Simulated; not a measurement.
**HgBr: computed DOS**

```cif
data_structure
_symmetry_space_group_name_H-M 'P 1'
_symmetry_Int_Tables_number 1
_cell_length_a 6.5646
_cell_length_b 6.5646
_cell_length_c 6.5646
_cell_angle_alpha 137.645
_cell_angle_beta 137.645
_cell_angle_gamma 61.448
_cell_volume 126.95
loop_
_atom_site_label
_atom_site_type_symbol
_atom_site_fract_x
_atom_site_fract_y
_atom_site_fract_z
_atom_site_occupancy
Hg1 Hg 0.88496 0.88496 0.00000 1
Hg2 Hg 0.11504 0.11504 0.00000 1
Br1 Br 0.65650 0.65650 0.00000 1
Br2 Br 0.34350 0.34350 0.00000 1
```

The runs use the primitive cell with vectors (-2.372, 2.372, 5.643), (2.372, -2.372, 5.643), (2.372, 2.372, -5.643) Å, to which the k mesh refers.

The cell is the one relaxed in the Materials Project (mp-23177), not relaxed further here; entries there can be hypothetical.

No spin–orbit coupling, which matters for the heavy atoms here.

Theory: DFT, r2SCAN, all-electron LAPW, scalar-relativistic.

Sampling and basis: a Γ-centred 7×7×7 k mesh, Fermi–Dirac smearing of 0.01 eV, basis error target 0.5 meV/atom, no spin polarisation.

States per eV and cell, averaged over 0.4 eV, from -7.0 to 5.6 eV, with energies (bin centres) from the valence-band top; empty bins are left out. The partial columns, the largest 4 alone, are projections on Löwdin-orthogonalised atomic shells (those that the program's projection atoms carry: the occupied ones and, for some elements, an empty d or f shell; other empty shells have no column), summed over atoms of an element. Weights on diffuse s and p shells depend on that basis and aren't pure angular character.

| E (eV) | total | Hg 5d | Br 4p | Hg 6s | Br 4s |
| --- | --- | --- | --- | --- | --- |
| -6.9 | 5.00 | 4.15 | 0.34 | 0.35 | 0.13 |
| -6.1 | 10.00 | 9.79 | 0.20 | 0.01 | 0.00 |
| -5.3 | 22.67 | 21.70 | 0.88 | 0.05 | 0.03 |
| -4.9 | 12.33 | 11.66 | 0.56 | 0.03 | 0.05 |
| -4.1 | 0.52 | 0.09 | 0.19 | 0.24 | 0.00 |
| -3.7 | 3.39 | 0.55 | 1.16 | 1.63 | 0.03 |
| -3.3 | 3.04 | 0.32 | 1.56 | 1.11 | 0.04 |
| -2.9 | 2.74 | 0.22 | 1.64 | 0.81 | 0.05 |
| -2.5 | 0.94 | 0.06 | 0.72 | 0.14 | 0.01 |
| -2.1 | 2.79 | 0.14 | 2.44 | 0.12 | 0.01 |
| -1.7 | 3.65 | 0.20 | 3.23 | 0.11 | 0.01 |
| -1.3 | 5.18 | 0.22 | 4.66 | 0.18 | 0.01 |
| -0.9 | 7.08 | 0.26 | 6.40 | 0.28 | 0.00 |
| -0.5 | 4.17 | 0.15 | 3.10 | 0.79 | 0.01 |
| -0.1 | 1.49 | 0.04 | 0.94 | 0.45 | 0.00 |
| 2.3 | 0.01 | 0.00 | 0.00 | 0.00 | 0.00 |
| 2.7 | 0.68 | 0.03 | 0.17 | 0.43 | 0.02 |
| 3.1 | 2.31 | 0.09 | 0.62 | 1.47 | 0.04 |
| 3.5 | 1.89 | 0.07 | 0.56 | 1.14 | 0.02 |
| 3.9 | 0.24 | 0.00 | 0.04 | 0.08 | 0.00 |
| 4.3 | 1.17 | 0.00 | 0.02 | 0.02 | 0.00 |
| 4.7 | 1.71 | 0.00 | 0.03 | 0.01 | 0.00 |
| 5.1 | 1.24 | 0.00 | 0.02 | 0.00 | 0.00 |
| 5.5 | 1.97 | 0.00 | 0.02 | 0.00 | 0.00 |

Problem. Which of the resolved shells contributes most in the top eV of the valence band?

Solution. Br 4p, with 82 % of all states there; Hg 6s follows with 12 %.

Problem. Where is the centre of the filled Hg 5d states between -13 eV and the top of the filled states?

Solution. -5.35 eV from the valence-band top.

Time and hardware: the run behind this (4 atoms in its input) needed 6.5 min of wall time on one thread of Arm Neoverse V1, with a peak memory of 1.1 GiB. The command was `dft run input.yaml --threads 1 --pin off --max-ram 4096MiB --backend cpu --events-out ev --progress --plain --runs-dir out`. The host was shared with other jobs. The program was a development build.
